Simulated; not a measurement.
# SnS (Fm-3m): settings compared

The runs below take SnS through relaxation of cell and atoms, with PBE+D4, PBEsol+D3(BJ), PBEsol+D4.

All numbers are computed with an electronic-structure code; they aren't measurements. Logs are shortened: lines on timing, memory, paths and dates and some standing lists are left out, and cuts for length are marked.

## (1) Starting point

It takes space group Fm-3m (No. 225, cubic). Conventional cell: a = 5.800 Å, b = 5.800 Å, c = 5.800 Å, α = 90.00°, β = 90.00°, γ = 90.00°. Sn (site symmetry m-3m) has 6 S at 2.90 Å as nearest neighbours. S (site symmetry m-3m) is surrounded by 6 Sn at 2.90 Å.

Measurements of this composition are mostly on another form, of space group No. 62.

## (2) Relaxation of cell and atoms, PBE+D4

File input.yaml:

```yaml
crystal:
  lattice:
    - [0.0, 2.9, 2.9]
    - [2.9, 0.0, 2.9]
    - [2.9, 2.9, 0.0]
  atoms:
    - { symbol: Sn, position: [0.5, 0.5, 0.5] }
    - { symbol: S, position: [0.0, 0.0, 0.0] }
hamiltonian:
  xc: pbe
  pseudopotentials: { kind: paw }
  dispersion: d4
kpoints:
  mp_grid: { grid: [8, 8, 8] }
scf:
  occupations: { method: fermi_dirac, width: 0.05 }
output:
  forces: true
  stress: true
  eigenvalues: true
relax:
  f_tol: 0.01
  max_steps: 40
  cell: { stress_tol: 0.05 }
```

Potentials or basis: built-in PAW.

Command:

```sh
dft run input.yaml --threads 2 --pin off --max-ram 5632MiB --backend cpu --events-out ev --progress --plain --runs-dir out
```

Output:

```text
Warning: RAYON_NUM_THREADS=2 ignored (pool sized by the plan → 2); use --threads N
Engine: dft, x86_64-unknown-linux-gnu
Pseudopotentials: kind: paw
Pseudopotential: Sn, paw, valence charge 14, recommended cutoff 420 eV (normal), Sn.paw
Pseudopotential: S, paw, valence charge 6, recommended cutoff 420 eV (normal), S.paw
Functional definition: PBE
  parameter kappa = 0.804
  parameter beta = 0.06672455060314922
  exchange = pbe_x(kappa = kappa, mu = beta*pi^2/3)
  correlation = pbe_c(beta = beta)
Crystal: 2 atoms, lattice volume = 48.778 Å³
Basis set: ecut = 420 eV, 941 PW (Γ), exchange–correlation on 60×60×60 points (8 copies of the dense FFT grid, shifted against one another)
Bands: 14, of which v1, the nominal top of the filled ones, is band 10 counted from 1 (9 counted from 0)
Symmetry: 48 space group operations
Space group: Fm-3m (ITA 225), of the structure as read, at distance tolerance 3.7e-5 Å
k-points: 29 of 512
Non-local potential: Sn, projectors of the file, l = 0: 2, l = 1: 2, l = 2: 2, l = 3: 2
Non-local potential: S, projectors of the file, l = 0: 2, l = 1: 2, l = 2: 2
PAW form: soft (Blöchl's): semilocal exchange-correlation on the pseudo side does not see the compensation charge
PAW one-centre angular grid: Sn, 590 points (default); XC on 64 Gauss nodes
PAW one-centre angular grid: S, 110 points (default); XC on 64 Gauss nodes
Initial density: superposition of atomic densities (neutral atoms: chi_scale 0, normalization atom), corrected by the library's trained network
Initial wavefunctions: pseudopotential atomic-orbital guess
Functional: x = pbe(κ = 0.804, μ = 0.2195149727645171), c = pbe(β = 0.06672455060314922)
SCF iter   1: F=—  HF=-6927.834218 eV  |F-HF|=—  |Δ(HF+E_count)|=         —  Δρ=5.27e-4  dr2=8.72e-5  ethr=1.77e-3  ⟨swp⟩=5.8  Hψ=2321  notcnv=0
preconditioner: auto → none  [insulator: Δε(μ)=0.633 eV  Ē_g=17.586 eV  σ=0.050 eV  W_gap=0.99  n_scr=14 (ndim 8)  ℏωp=23.8 eV  f_vac=0.000  D(μ)=0.00/eV (n_scr^D=0)  ε∞_Penn≈2.8]
SCF iter   2: F=—  HF=-6927.832907 eV  |F-HF|=—  |Δ(HF+E_count)|=   1.31e-3  Δρ=3.85e-4  dr2=6.08e-5  ethr=4.36e-7  ⟨swp⟩=3.0  Hψ=1001  notcnv=0
SCF iter   3: F=—  HF=-6927.832915 eV  |F-HF|=—  |Δ(HF+E_count)|=   8.52e-6  Δρ=1.62e-4  dr2=1.02e-5  ethr=3.04e-7  ⟨swp⟩=2.0  Hψ=659  notcnv=0
SCF iter   4: F=—  HF=-6927.832930 eV  |F-HF|=—  |Δ(HF+E_count)|=   1.50e-5  Δρ=5.94e-5  dr2=1.72e-6  ethr=5.12e-8  ⟨swp⟩=2.0  Hψ=697  notcnv=0
SCF iter   5: F=—  HF=-6927.832929 eV  |F-HF|=—  |Δ(HF+E_count)|=   1.07e-6  Δρ=1.75e-5  dr2=1.68e-7  ethr=8.60e-9  ⟨swp⟩=2.0  Hψ=600  notcnv=0
SCF iter   6: F=-6927.832929 eV  HF=-6927.832929 eV  |F-HF|=2.46e-8  |Δ(HF+E_count)|=   1.02e-7  Δρ=5.93e-6  dr2=1.94e-8  ethr=5.00e-10  ⟨swp⟩=5.2  Hψ=1700  notcnv=0
SCF 1 converged in 6 iterations: F = -6927.832929 eV  dr2 = 1.94e-8
relax step   1: F+E_penalty+E_count = -6927.83292899 eV  Δ(F+E_penalty+E_count) = +0.000e0 eV  max|allowed force component| = 3.642e-29 eV/Å  Δτ_max = 0.0000 Å  P = -0.917 GPa  Ω = 48.778 Å³  (6 SCF iters, dr2 threshold 1.00e-7 eV, accepted)
Crystal: 2 atoms, lattice volume = 47.587 Å³
Initial density: handed on by an earlier stage of this run
Initial wavefunctions: those handed on with the density
iter 1 solved again at ethr=1.73e-6 eV; its pass at ethr=3.10e-3 eV (dr2=3.45e-4 eV) is discarded
SCF iter   1: F=—  HF=-6927.834947 eV  |F-HF|=—  |Δ(HF+E_count)|=         —  Δρ=6.21e-4  dr2=3.21e-4  ethr=1.73e-6  ⟨swp⟩=2.0  Hψ=2900  notcnv=0
preconditioner: auto → none  [insulator: Δε(μ)=0.667 eV  Ē_g=17.678 eV  σ=0.050 eV  W_gap=1.00  n_scr=14 (ndim 8)  ℏωp=24.1 eV  f_vac=0.000  D(μ)=0.00/eV (n_scr^D=0)  ε∞_Penn≈2.9]
SCF iter   2: F=—  HF=-6927.834911 eV  |F-HF|=—  |Δ(HF+E_count)|=   3.61e-5  Δρ=3.17e-4  dr2=7.18e-5  ethr=1.61e-6  ⟨swp⟩=1.1  Hψ=425  notcnv=0
SCF iter   3: F=—  HF=-6927.834925 eV  |F-HF|=—  |Δ(HF+E_count)|=   1.45e-5  Δρ=4.71e-5  dr2=7.28e-7  ethr=3.59e-7  ⟨swp⟩=2.1  Hψ=505  notcnv=0
iter 4 did not close the SCF: its close was put off for the readings that it lacked (scf_convergence_deferred on its scf_iter line)
SCF iter   4: F=-6927.834925 eV  HF=-6927.834925 eV  |F-HF|=3.22e-8  |Δ(HF+E_count)|=   1.97e-7  Δρ=1.08e-5  dr2=2.65e-8  ethr=3.64e-9  ⟨swp⟩=2.0  Hψ=698  notcnv=0
iter 5 did not close the SCF: its close was put off for the readings that it lacked (scf_convergence_deferred on its scf_iter line)
SCF iter   5: F=-6927.834925 eV  HF=-6927.834925 eV  |F-HF|=2.07e-9  |Δ(HF+E_count)|=   4.29e-8  Δρ=1.81e-6  dr2=2.15e-9  ethr=1.33e-10  ⟨swp⟩=2.0  Hψ=697  notcnv=0
SCF iter   6: F=-6927.834925 eV  HF=-6927.834925 eV  |F-HF|=2.73e-11  |Δ(HF+E_count)|=  9.65e-10  Δρ=2.62e-7  dr2=4.57e-11  ethr=1.07e-11  ⟨swp⟩=1.8  Hψ=1248  notcnv=0
SCF 2 converged in 6 iterations: F = -6927.834925 eV  dr2 = 4.57e-11
relax step   2: F+E_penalty+E_count = -6927.83492534 eV  Δ(F+E_penalty+E_count) = -1.996e-3 eV  max|allowed force component| = 1.801e-28 eV/Å  Δτ_max = 0.0000 Å  P = +0.473 GPa  Ω = 47.587 Å³  energy of the carried Pulay correction = +1.884e-4 eV  (6 SCF iters, dr2 threshold 2.00e-7 eV, accepted)
Crystal: 2 atoms, lattice volume = 47.985 Å³
iter 1 solved again at ethr=4.51e-7 eV; its pass at ethr=3.10e-3 eV (dr2=9.01e-5 eV) is discarded
SCF iter   1: F=—  HF=-6927.835415 eV  |F-HF|=—  |Δ(HF+E_count)|=         —  Δρ=2.10e-4  dr2=3.66e-5  ethr=4.51e-7  ⟨swp⟩=2.2  Hψ=2728  notcnv=0
preconditioner: auto → none  [insulator: Δε(μ)=0.657 eV  Ē_g=17.640 eV  σ=0.050 eV  W_gap=1.00  n_scr=14 (ndim 8)  ℏωp=24.0 eV  f_vac=0.000  D(μ)=0.00/eV (n_scr^D=0)  ε∞_Penn≈2.8]
SCF iter   2: F=—  HF=-6927.835420 eV  |F-HF|=—  |Δ(HF+E_count)|=   5.22e-6  Δρ=1.07e-4  dr2=8.22e-6  ethr=1.83e-7  ⟨swp⟩=1.0  Hψ=407  notcnv=0
iter 3 did not close the SCF: its close was put off for the readings that it lacked (scf_convergence_deferred on its scf_iter line)
SCF iter   3: F=-6927.835420 eV  HF=-6927.835420 eV  |F-HF|=5.80e-8  |Δ(HF+E_count)|=   2.29e-7  Δρ=1.80e-5  dr2=1.03e-7  ethr=4.11e-8  ⟨swp⟩=2.3  Hψ=500  notcnv=0
iter 4 did not close the SCF: its close was put off for the readings that it lacked (scf_convergence_deferred on its scf_iter line)
SCF iter   4: F=-6927.835420 eV  HF=-6927.835420 eV  |F-HF|=4.15e-9  |Δ(HF+E_count)|=   1.51e-8  Δρ=3.59e-6  dr2=2.44e-9  ethr=5.16e-10  ⟨swp⟩=2.0  Hψ=694  notcnv=0
iter 5 did not close the SCF: its close was put off for the readings that it lacked (scf_convergence_deferred on its scf_iter line)
SCF iter   5: F=-6927.835420 eV  HF=-6927.835420 eV  |F-HF|=1.15e-10  |Δ(HF+E_count)|=   4.96e-9  Δρ=5.34e-7  dr2=1.74e-10  ethr=1.22e-11  ⟨swp⟩=2.0  Hψ=697  notcnv=0
SCF iter   6: F=-6927.835420 eV  HF=-6927.835420 eV  |F-HF|=9.09e-13  |Δ(HF+E_count)|=  3.91e-11  Δρ=9.69e-8  dr2=6.20e-12  ethr=1.00e-12  ⟨swp⟩=1.0  Hψ=1190  notcnv=0
SCF 3 converged in 6 iterations: F = -6927.835420 eV  dr2 = 6.20e-12
relax step   3: F+E_penalty+E_count = -6927.83542025 eV  Δ(F+E_penalty+E_count) = -4.949e-4 eV  max|allowed force component| = 1.759e-29 eV/Å  Δτ_max = 0.0000 Å  P = -0.019 GPa  Ω = 47.985 Å³  energy of the carried Pulay correction = +1.249e-4 eV  (6 SCF iters, dr2 threshold 2.00e-7 eV, accepted)
Initial wavefunctions: pseudopotential atomic-orbital guess (no wavefunctions were taken with the density)
iter 1 solved again at ethr=1.82e-7 eV; its pass at ethr=3.10e-3 eV (dr2=3.65e-5 eV) is discarded
SCF iter   1: F=—  HF=-6927.835291 eV  |F-HF|=—  |Δ(HF+E_count)|=         —  Δρ=1.38e-5  dr2=1.27e-8  ethr=1.82e-7  ⟨swp⟩=3.1  Hψ=3424  notcnv=0
eigensolver tolerance schedule: the retry pair's looser diagonalisation over-reported the residual by 2880.01 of it (diagonalisation noise at 0.20 of the residual, at the tolerance the schedule requests for it); recorded, not acted on — ethr = c·dr2/N_el stays at c = 1.0e-1
preconditioner: auto → none  [insulator: Δε(μ)=0.658 eV  Ē_g=17.642 eV  σ=0.050 eV  W_gap=1.00  n_scr=14 (ndim 8)  ℏωp=24.0 eV  f_vac=0.000  D(μ)=0.00/eV (n_scr^D=0)  ε∞_Penn≈2.8]
SCF iter   2: F=—  HF=-6927.835298 eV  |F-HF|=—  |Δ(HF+E_count)|=   6.89e-6  Δρ=6.75e-6  dr2=3.00e-9  ethr=6.33e-11  ⟨swp⟩=2.4  Hψ=713  notcnv=0
SCF iter   3: F=—  HF=-6927.835298 eV  |F-HF|=—  |Δ(HF+E_count)|=   1.00e-8  Δρ=7.00e-7  dr2=7.21e-11  ethr=1.50e-11  ⟨swp⟩=2.0  Hψ=696  notcnv=0
iter 4 did not close the SCF: its close was put off for the readings that it lacked (scf_convergence_deferred on its scf_iter line)
SCF iter   4: F=-6927.835298 eV  HF=-6927.835298 eV  |F-HF|=3.64e-12  |Δ(HF+E_count)|=  1.09e-10  Δρ=1.26e-7  dr2=4.48e-12  ethr=1.00e-12  ⟨swp⟩=2.6  Hψ=720  notcnv=0
iter 5 did not close the SCF: its close was put off for the readings that it lacked (scf_convergence_deferred on its scf_iter line)
SCF iter   5: F=-6927.835298 eV  HF=-6927.835298 eV  |F-HF|=2.73e-12  |Δ(HF+E_count)|=    0.00e0  Δρ=3.55e-8  dr2=2.48e-13  ethr=1.00e-12  ⟨swp⟩=1.0  Hψ=406  notcnv=0
iter 6 did not close the SCF: its close was put off for the readings that it lacked (scf_convergence_deferred on its scf_iter line)
SCF iter   6: F=-6927.835298 eV  HF=-6927.835298 eV  |F-HF|=0.00e0  |Δ(HF+E_count)|=  9.09e-13  Δρ=1.42e-8  dr2=4.75e-14  ethr=1.00e-12  ⟨swp⟩=1.0  Hψ=406  notcnv=0
iter 7 did not close the SCF: its close was put off for the readings that it lacked (scf_convergence_deferred on its scf_iter line)
SCF iter   7: F=-6927.835298 eV  HF=-6927.835298 eV  |F-HF|=0.00e0  |Δ(HF+E_count)|=  2.73e-12  Δρ=1.11e-9  dr2=3.48e-16  ethr=1.00e-12  ⟨swp⟩=1.0  Hψ=406  notcnv=0
SCF iter   8: F=-6927.835298 eV  HF=-6927.835298 eV  |F-HF|=9.09e-13  |Δ(HF+E_count)|=    0.00e0  Δρ=3.09e-10  dr2=2.60e-17  ethr=1.00e-12  ⟨swp⟩=2.2  Hψ=1068  notcnv=0
SCF 4 converged in 8 iterations: F = -6927.835298 eV  dr2 = 2.60e-17
relax step   4: F+E_penalty+E_count = -6927.83529769 eV  Δ(F+E_penalty+E_count) = +1.226e-4 eV  max|allowed force component| = 2.557e-29 eV/Å  Δτ_max = 0.0000 Å  P = -0.019 GPa  Ω = 47.985 Å³  stress off target by 1.90e-2 GPa  SCF on the basis re-selected at this cell (its energy is not comparable with the rows above)  (8 SCF iters)
basis re-selected at this cell: Δ(F+E_penalty+E_count) = +1.226e-4 eV, ΔP = +0.000 GPa vs the last step (what re-selecting the basis moved, of the pressure what is left beyond the Pulay correction that the steps carried, after the strain that the cell walked since its last selection, with what the two solves' SCF thresholds leave and, on support functions, any second-order correction that the steps lacked; it is no measure of the basis error at this ecutwfc). This SCF's stress stands 1.90e-2 GPa from its target on what of the cell is left free (relax.cell.stress_tol is 5.00e-2 GPa) and its largest allowed force component is 2.56e-29 eV/Å (relax.f_tol is 1.00e-2 eV/Å): within both
SCF converged after 8 iterations
Free energy (F): -6927.835298 eV
Harris-Foulkes:  -6927.835298 eV  (|F-HF|=9.09e-13)
Internal energy: -6927.835254 eV  (E = F + TS)
E sigma→0 (E₀):  -6927.835276 eV
Entropy (-TS):   -0.000043 eV (-0.022 meV/atom)
Fermi energy:    9.186001 eV
--- Per-component energies (eV) ---
  E_band       = -96.718977
  E_kinetic    = 291.596354
  E_local      = -1043.860252  (includes V_loc(G=0)·N_el)
  E_nonlocal   = -4.304794
  E_hartree    = 598.901732
  E_xc         = -480.764736
  E_vxc        = -184.415392  (∫ρ·V_xc dr)
  E_paw        = -4732.514652  (= ΣΔE_a)
  E_vpaw       = -353.538359  (= ΣTr[D̂ρ^β])
  E_aug_tail   = 0.000001  (compensation charges beyond the density's cutoff)
  E_ewald      = -1556.142409
  E_disp       = -0.746499  (pairwise vdW)
  E_smearing   = -0.000043  (= −TS)
  E_closure    = 0.000000  (closes the sum)
  Σ components = -6927.835298   (vs F -6927.835298, Δ=0.00e0)
--- Forces (eV/Å), atoms counted from 1 ---
  atom   1  Sn     0.00000000    -0.00000000    -0.00000000
  atom   2  S     -0.00000000    -0.00000000     0.00000000
  max |Σ_I F_I| component: 4.98e-29 eV/Å
--- Stress (GPa, compression-positive) ---
       -0.018997      -0.000000      -0.000000
       -0.000000      -0.018997       0.000000
        0.000000       0.000000      -0.018997
  P = ⅓ Tr σ = -0.0190 GPa (-0.190 kbar)
--- Band table (eV; the first three rows and the last of 29) ---
  k-point 0: bands = ["-12.7434", "-12.7434", "-12.7434", "-12.7352", "-12.7352", "-5.2395", "4.1424", "6.2471", "6.2471", "6.2471", "13.8043", "13.8043", "13.8043", "14.8064"]
  k-point 1: bands = ["-12.7428", "-12.7419", "-12.7419", "-12.7353", "-12.7353", "-5.1102", "3.3673", "6.2659", "6.2659", "6.8989", "12.6785", "12.8844", "12.8844", "15.0166"]
  k-point 2: bands = ["-12.7436", "-12.7436", "-12.7416", "-12.7304", "-12.7304", "-4.7570", "2.0864", "6.3273", "6.3273", "7.8291", "11.2344", "11.6001", "11.6001", "15.3351"]
  k-point 28: bands = ["-12.7644", "-12.7351", "-12.7351", "-12.7328", "-12.7152", "-3.6985", "1.8992", "3.7316", "3.7316", "7.8357", "10.6778", "13.3579", "13.3579", "16.6182"]
--- Relaxed structure (3 steps of the walk, 3 accepted, 1 SCFs on fresh bases) ---
  F+E_penalty+E_count = -6927.83529769 eV   max|allowed force component| = 2.557e-29 eV/Å   (the final SCF, on the basis selected at the relaxed cell)
  cell:  # Å, volume = 47.9854 Å³
    - [-2.037671439881693e-34, 2.8842069505969157, 2.8842069505969157]
    - [2.8842069505969157, 4.076297626316471e-34, 2.8842069505969157]
    - [2.8842069505969157, 2.8842069505969157, -3.8210516513951493e-34]
  atoms:
    - { symbol: Sn, position: [0.5, 0.5, 0.5] }
    - { symbol: S, position: [5.8801740397740616e-36, -4.150711086845154e-36, -6.226066630214881e-36] }
```

Run time: 1.9 s. Hardware: 2 threads of Intel Xeon 6975P-C (Granite Rapids), shared host; peak memory 0.36 GiB.

What came out:

| Item | Value |
| --- | --- |
| Free energy | -6927.8353 eV |
| Relaxed volume | 23.99 Å³/atom |
| Relaxed cell | a = 4.079 Å, b = 4.079 Å, c = 4.079 Å, α = 60.00°, β = 60.00°, γ = 60.00° |
| Space group after relaxing (to 0.05 Å) | Fm-3m (No. 225) |
| Energy gained by relaxing | 1.2 meV/atom |
| Ionic steps | 4 |
| Pressure after relaxing | 0.0 GPa |
| Band gap on the k mesh | 0.66 eV, indirect (least direct gap 0.71 eV) |

Step by step:
```
step  energy change (eV)  largest force (eV/Å)  volume (Å³)
   1              0.0000                0.0000        48.78
   2             -0.0020                0.0000        47.59
   3             -0.0025                0.0000        47.99
   4             -0.0024                0.0000        47.99
```

Final structure:
```yaml
crystal:
  lattice:
    - [0.00000, 2.88421, 2.88421]
    - [2.88421, 0.00000, 2.88421]
    - [2.88421, 2.88421, 0.00000]
  atoms:
    - { symbol: Sn, position: [0.50000, 0.50000, 0.50000] }
    - { symbol: S, position: [0.00000, 0.00000, 0.00000] }
```

Caveat: the plane-wave basis is chosen anew once the cell has moved, so the energies of steps on either side of that aren't comparable; spin-orbit coupling is left out, which moves the levels of the heavy elements. A k mesh can miss the band edges.

(Continued in part 2 of 2.)
